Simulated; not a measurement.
Space group F-43m (No. 216). a = 5.424 Å, b = 5.424 Å, c = 5.424 Å, α = 90.00°, β = 90.00°, γ = 90.00°
```json
{"atom": "Cu", "site": "4b", "symmetry": "-43m", "x": "0.5000", "y": "0.5000", "z": "0.5000"}
{"atom": "Cl", "site": "4c", "symmetry": "-43m", "x": "0.2500", "y": "0.2500", "z": "0.2500"}
```

Equation of state of this CuCl structure (not necessarily the ground state), with shape and atoms relaxed at each volume where symmetry leaves them free. Computed with an electronic-structure code, DFT PBE, scalar-relativistic, plane waves, PAW.

Cutoff 420 eV; k points 12×12×12 on the computed 2-atom cell (Γ-centred); Gaussian smearing, width 0.02 eV; no spin polarisation.

```tsv
V (Å³/atom)	E − E(largest V) (meV/atom)	P (GPa)	gap on mesh (eV)
17.558	31.39	8.62	0.79
18.156	4.55	5.83	0.71
18.755	-12.78	3.52	0.65
19.353	-22.21	1.59	0.58
19.952	-25.07	-0.01	0.53
20.551	-22.46	-1.34	0.48
21.149	-15.31	-2.45	0.43
21.947	0.00	-3.64	0.38
```

Question: Fit a third-order Birch–Murnaghan equation to E(V).

Answer: V0 = 19.95 Å³/atom, B0 = 49 GPa, B0' = 5.1.

Wall time of the runs with 2 atoms in the input, where recorded: PBE fixed-volume relaxation (7 runs), 27 to 32 s each; PBE cell relaxation, 95 s. They ran on one thread of Arm Neoverse V1. The times give a sense of scale, and aren't a controlled comparison. The hosts were shared, and the program was a development build.
